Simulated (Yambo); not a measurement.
## AlAs in Yambo: convergence with bands in sums

The system is AlAs.

```
CELL_PARAMETERS angstrom
0.00000 2.83040 2.83040
2.83040 0.00000 2.83040
2.83040 2.83040 0.00000
ATOMIC_POSITIONS crystal
As 0.75000 0.75000 0.75000
Al 0.00000 0.00000 0.00000
```

```yaml
Program: Yambo 5.3.0
Task: G0W0 quasiparticle levels
Functional: PBEsol
Potentials_or_basis: PseudoDojo 0.4.1 SR PBEsol standard
Cutoff: 1143 eV
Density_cutoff: 4572 eV
k_mesh: 4 × 4 × 4
Occupations: fixed
Spin: no spin polarisation
k_mesh_of_the_self-consistent_run: 8 × 8 × 8
Random_integration_of_the_Coulomb_term: yes
Direction_of_the_field_or_of_q_to_0: x + y + z
Broadening: 0.1 eV
States_corrected: Γ and the k points of the band edges
Frequency_dependence_of_W: plasmon pole
Terminator_of_the_band_sum_in_the_self-energy: Bruneval-Gonze
Quasiparticle_equation: linearised (Newton)
Imaginary_frequency_of_the_plasmon-pole_fit: 27.2114 eV
Bands_in_the_response: 14
Bands_in_the_self-energy: 14
Cutoff_of_the_response_matrix: 4 Ry
Cutoff_of_exchange_and_Vxc: 84 Ry
Bands_corrected_first_last: "[9, 11]"
```

These are the settings of the first run; the series varies bands in sums, with any setting tied to it.

Hardware: 1 thread of Arm Neoverse V1, on a shared host.

Question: The values tried are 14, 19, 29, 49, 89, 129, 209, loosest first. From which on does the quasiparticle gap at the points computed stay within 0.05 eV of the tightest run that finished?

Answer: From 19 on.

| bands in sums | quasiparticle gap at the points computed (eV) | peak memory (GiB) |
| --- | --- | --- |
| 14 | 2.569 | 0.27 |
| 19 | 2.424 | 0.27 |
| 29 | 2.359 | 0.29 |
| 49 | 2.355 | 0.33 |
| 89 | 2.369 | 0.4 |
| 129 | 2.375 | 0.47 |
| 209 | 2.380 | 0.61 |

The tightest run that finished is the yardstick and may itself not be fully converged.

Caveat, for the tightest run too: the k mesh is coarse (spacing up to 0.48 Å⁻¹), so the values aren't converged; the potentials hold a filled d shell without the s and p states of that shell, which can shift GW gaps by tenths of an eV, either way; the screening block or the number of bands is too small for a converged GW gap; this version prints the column dSc/dw multiplied by 27.2; the terminator is approximate in this version, by hundredths of an eV.

Cost: 7 timed runs behind this (inputs of 2 atoms) took 16 s to 3.8 min of wall time each (median 49 s), on one thread of Arm Neoverse V1. The machines were shared with other jobs. The ground-state runs before Yambo's aren't counted.
